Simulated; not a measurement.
## LaVO₃, a database entry at a rescaled volume

```xyz
5
Lattice="3.9698 0.0000 0.0000 0.0000 3.9698 0.0000 0.0000 0.0000 3.9698" Properties=species:S:1:pos:R:3 pbc="T T T"
O     1.9849    1.9849    0.0000
O     0.0000    1.9849    1.9849
O     1.9849    0.0000    1.9849
La    0.0000    0.0000    0.0000
V     1.9849    1.9849    1.9849
```

The numbers come from plane-wave PAW DFT: LDA, spin-orbit coupling, 420 eV, 6×6×6 Γ-centred k points, cold occupations (width 0.0193 eV). Nothing was relaxed.

Magnetic state (reached from a saved solution, and it need not be the lowest): V5 along (1.00, 0.00, 0.00).

Formation energy: -3.14 eV an atom against the elements' usual phases (free molecules for gases, crystals otherwise, with no correction for O₂ or N₂), so it is bound against them; other compounds may still compete. Relaxing would lower it.
Charges: Bader charges in e: La +2.02, V +1.82, O -1.28. In the mean La gives up most and O takes most.
Stress: The pressure is -20.0 GPa (compression positive), so with the atoms held at these fractions the cell would first shrink.
At the Fermi level: It is a metal, with about 3.9 states/eV a cell as the mean within 0.25 eV of the Fermi level, mostly V d (73 %).
Moments: V5 1.33 μB of spin moment in Bader basins; net size 1.62 μB a cell.

Origin: a database entry at a rescaled volume. Caveats: semilocal functionals often miss the gap of such magnets; atoms or cell far from equilibrium; the SCF threshold is loose for a stress.

Timing: the run behind this (5 atoms in its input) needed 67 s on 2 threads (processor not recorded). The program was a development build.
